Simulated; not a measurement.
## BeNi: enthalpy against pressure

BeNi, Pm-3m, a = 2.611 Å. The structure is a Materials Project entry; whether it is the stable form wasn't checked. The program: PBE, PAW, 420 eV, Γ-centred 16×16×16 mesh on 2 atoms, Gaussian smearing 0.10 eV; no spin polarisation. Cell and atoms are relaxed at each pressure, and no other structure is tried, so the rows at high pressure may lie past a change of phase. y is the enthalpy over the state at zero pressure; there V0 = 8.901 Å³/atom. The pressures are the targets, met within 0.04 GPa.

| P (GPa) | y (eV/atom) |
| --- | --- |
| -1.0 | -0.0557 |
| 0.0 | 0.0000 |
| 1.0 | 0.0554 |
| 4.0 | 0.2198 |
| 12.0 | 0.6469 |
| 25.0 | 1.3107 |
| 50.0 | ? |
| 90.0 | 4.2688 |

Question: Fit y = c1 P + c2 P² + c3 P³ to the other rows, say what c1 and c2 mean, and predict the missing value.

Answer: Least squares on the rows shown. y = 0.055440 P − 0.00013267 P² + 4.8536×10⁻⁷ P³. Since dH/dP = V, c1 is V0: 0.055440 eV/GPa × 160.2 = 8.881 Å³ against 8.901; c2 = −V0/(2B0) gives B0 = 209 GPa, where a Birch–Murnaghan fit to the volumes of the same runs (not shown) gives 182 GPa: a cubic over this range folds the higher terms into c2. At P = 50.0 the fit asked for gives 2.5010 eV/atom. The run gave 2.5079 eV/atom, so the fit is 0.0069 eV/atom too low, 0.16 % of the span of the series, against an rms of 0.00010 eV/atom on the fitted rows. With a term in P⁴ added, a fit to the same known rows predicts 2.5092 eV/atom, so most of the miss is curvature that the known rows already hold. Also, this row ran on the mesh 18×18×18, its neighbour on 16×16×16, which can shift it a little.

The mesh isn't the same in all rows (16×16×16, 18×18×18).

Cost: 8 of the runs behind this (inputs of 2 atoms) took 7 to 16 s of wall time each (median 13 s), on 1 to 2 threads of Arm Neoverse V1 (where recorded). For example: PBE cell relaxation, 8.3 s on 2 threads. Some hosts were shared with other jobs. The program was a development build.
